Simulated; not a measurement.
# ScSi under changes of volume

One of the cells (18.139 Å³/atom); the others are scaled copies at fixed shape and fractional positions:

```
Sc Si
1.0
     1.99696   -4.95349    0.00000
     1.99696    4.95349    0.00000
     0.00000    0.00000    3.66745
Sc Si
2 2
Direct
  0.86079 0.13921 0.25000
  0.13921 0.86079 0.75000
  0.58056 0.41944 0.25000
  0.41944 0.58056 0.75000
```

The cell is a database's computed one.

| Item | Value |
| --- | --- |
| Program | unnamed code |
| Functional | PBE |
| Potentials or basis | built-in PAW |
| Cutoff | 420 eV (not typed: the program's choice for these potentials) |
| k mesh | 7 × 7 × 7 |
| Occupations | fermi-dirac, width 0.05 eV |
| Spin | no spin polarisation |

```tsv
volume (Å³/atom)	energy over the lowest point (meV/atom)	pressure (GPa)	largest force (eV/Å)
17.051	24.19	7.4	0.175
17.413	10.59	4.7	0.140
17.776	2.71	2.3	0.109
18.139	0.00	0.1	0.082
18.502	1.96	-1.8	0.058
18.865	8.13	-3.6	0.051
19.227	?	?	?
```

What does the run at 19.227 Å³/atom give?

Energy over the lowest point 18.11 meV/atom; pressure -5.2 GPa; largest force 0.069 eV/Å.

Worked out: A Birch-Murnaghan fit of order 3 (a polynomial in V^(-2/3)) to the other rows has its minimum at 18.16 Å³/atom with B0 = V·E''(V) = 102 GPa and B' = 4.2 at fixed shape and positions, which overstates the stiffness. It gives 18.06 meV/atom at 19.227 Å³/atom, against the run's 18.11, and -dE/dV = -5.2 GPa, against -5.2.

Energies are extrapolated to zero smearing.

Run times: 7 timed runs behind this (PBE single point; inputs of 4 atoms) needed 3.3 to 6 s of wall time each (median 4.3 s), on 2 threads of Intel Xeon at 2.7 GHz. Launch command: `dft run input.yaml --threads 2 --pin off --max-ram 5120MiB --backend cpu --events-out ev --progress --plain --runs-dir out`. The hosts were shared, so the times are rough. The program was a development build.
